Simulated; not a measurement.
# InBi at several levels of theory

One geometry, relaxed with PBE, and single points on it; plane waves with PAW potentials, scalar-relativistic unless the row names spin-orbit coupling. No spin polarisation. Meshes are on the primitive cell of 4 atoms. Gaps are the least over mesh and band path; pressure is positive in compression. Smearing is Gaussian, 0.10 eV.

```xyz
4
Lattice="4.9688 0.0000 0.0000 0.0000 4.9688 0.0000 0.0000 0.0000 5.0532" Properties=species:S:1:pos:R:3 pbc="T T T"
In    0.0000    0.0000    0.0000
In    2.4844    2.4844    0.0000
Bi    0.0000    2.4844    1.9768
Bi    2.4844    0.0000    3.0764
```

```
level cutoff (eV) k mesh gap (eV) pressure (GPa) rough cost with bands (core-min)
  PBE          420  8×8×10         0             0.0                               1.6
```

**Question.** What do r2SCAN, PBE with spin-orbit coupling, PBEsol give on the same cell?

**Answer.**
```
                       level cutoff (eV) k mesh gap (eV) pressure (GPa) rough cost with bands (core-min)
                      r2SCAN          500  8×8×10         0            -1.2                               2.7
PBE with spin-orbit coupling          420  8×8×10         0             0.9                                 4
                      PBEsol          420  8×8×10         0            -2.6                               1.5
```

Spin-orbit coupling is left out except in a row that names it, which matters for the bands of heavy elements.

Hardware used for the timed runs behind this: one thread of Arm Neoverse V2. The hosts were shared with other jobs. The program was a development build.
